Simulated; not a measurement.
**Deforming CsBr**

```xyz
2
Lattice="4.2860 0.0000 0.0000 0.0000 4.2860 0.0000 0.0000 0.0000 4.2860" Properties=species:S:1:pos:R:3 pbc="T T T"
Cs    0.0000    0.0000    0.0000
Br    2.1430    2.1430    2.1430
```

Atom numbers follow the list: Cs1, Br2.

The cell is COD entry 9008788, as deposited and not checked against the literature; nothing was relaxed. It is an old determination, and later ones may differ.

Spin–orbit coupling is left out, though it moves levels of the heavy atoms by tenths of an eV or more.

Method: DFT, PBE, all-electron PAW with datasets made for the crystal, scalar-relativistic.

The runs use a Γ-centred 6×6×6 k mesh, Fermi–Dirac smearing of 0.03 eV, cutoff 200 eV (chosen by the program for this cell), no spin polarisation.

The unchanged cell is at 1.05 GPa.

x, y and z are the Cartesian axes of the cell as listed; fractional coordinates follow a strain, and an engineering shear is twice the off-diagonal strain component.

Vzz stands for the principal value of largest size of the field-gradient tensor, whatever its axis.

Spin–orbit coupling is left out, which moves gradients at and beside heavy atoms by some per cent and at worst by a factor of two.

(1) With this change (equal xy, yz and zx engineering shear strains of +1.5 %), what becomes of the energy and stress and field gradients and gap?

With z strained by +1 % at fixed volume: energy change under 1 meV/atom; stress change (xx, yy, zz, yz, xz, xy) 0.11, 0.11, -0.23, 0.00, 0.00, 0.00 GPa, compression positive; Vzz in 10²¹ V/m²: Cs1 0 → -0.70 (η = 0.00), Br2 0 → 0.58 (η = 0.00); gap on the k mesh 4.53 → 4.51 eV.

With atom 2 (Br) moved by (0.1155, 0.1155, 0.1155) Å: energy change +9 meV/atom; stress change (xx, yy, zz, yz, xz, xy) 0.19, 0.19, 0.19, 0.13, 0.13, 0.13 GPa, compression positive; change of the force on Br2 (-0.110, -0.110, -0.110) eV/Å; Vzz in 10²¹ V/m²: Cs1 0 → -0.36 (η = 0.00), Br2 0 → -0.33 (η = 0.00); gap on the k mesh 4.53 → 4.53 eV.

(2) What force constant does this one finite step give for Br2 along its displacement (all its periodic images move with it)?

## Answers

(1) Energy change under 1 meV/atom; stress change (xx, yy, zz, yz, xz, xy) 0.02, 0.02, 0.02, -0.11, -0.11, -0.11 GPa, compression positive; Vzz in 10²¹ V/m²: Cs1 0 → 1.06 (η = 0.00), Br2 0 → 0.23 (η = 0.00); gap on the k mesh 4.53 → 4.53 eV.

(2) k = −ΔF·u/|u|² = 0.95 eV/Å², so the force pulls the atom back.

Timing: 4 timed runs behind this (inputs of 2 atoms) took 4.1 to 6.6 s of wall time each, on one thread of Arm Neoverse V2. Launch command: `dft run input.yaml --threads 1 --pin off --max-ram 2048MiB --backend cpu --events-out ev --progress --plain --runs-dir out`. The hosts were shared, so the times are rough. The program was a development build.
